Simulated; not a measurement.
# AlH3O3: do the settings matter for the field gradients?

Cell: a computed structure from the Materials Project (it need not be an observed phase), atoms as given.

Space group Pnma (No. 62); a = 5.0192, b = 7.0484, c = 5.0339 Å.

```
site  Wyckoff  site symmetry       x       y       z
  Al       4a             -1  0.0000  0.5000  0.0000
  H5       4c            .m.  0.2634  0.2500  0.2938
  H9       4b             -1  0.0000  0.0000  0.5000
 H13       4c            .m.  0.3486  0.2500  0.8527
 O17       4c            .m.  0.4426  0.2500  0.3762
 O21       8d              1  0.3383  0.0734  0.8486
```

One atom of each set is listed.

Reference run. Level of theory: DFT, PBE, plane waves and PAW, scalar-relativistic, 420 eV cutoff, Γ-centred 5×4×5 k-points, Fermi–Dirac smearing 0.02 eV.

(1) The input is changed as follows: `scf.algorithm`: not typed → direct_min. What happens to V_zz (10²¹ V/m²) and η?

## Answers

(1) 

| site | V_zz reference | η reference | V_zz changed | η changed |
| --- | --- | --- | --- | --- |
| Al | 1.36 | 0.33 | 1.36 | 0.33 |
| H5 | 3.26 | 0.09 | 3.26 | 0.09 |
| H9 | 0.20 | 0.55 | 0.20 | 0.55 |
| H13 | -0.058 | 0.82 | -0.058 | 0.81 |
| O17 | 10.17 | 0.81 | 10.17 | 0.81 |
| O21 | 2.26 | 0.58 | 2.26 | 0.58 |

No V_zz moves by more than 0.01. Mixing, solver and start steer the path to self-consistency, not the state that is reached here. SCF iterations: 6 and 5.

Timing: of two timed runs behind this (inputs of 28 atoms), the shorter needed 24 s of wall time and the longer 65 s, on one thread of Arm Neoverse V2. Launch command: `dft run input.yaml --threads 1 --pin off --max-ram 2560MiB --backend cpu --events-out ev --progress --plain --runs-dir out`. The hosts were shared, and the program was a development build.
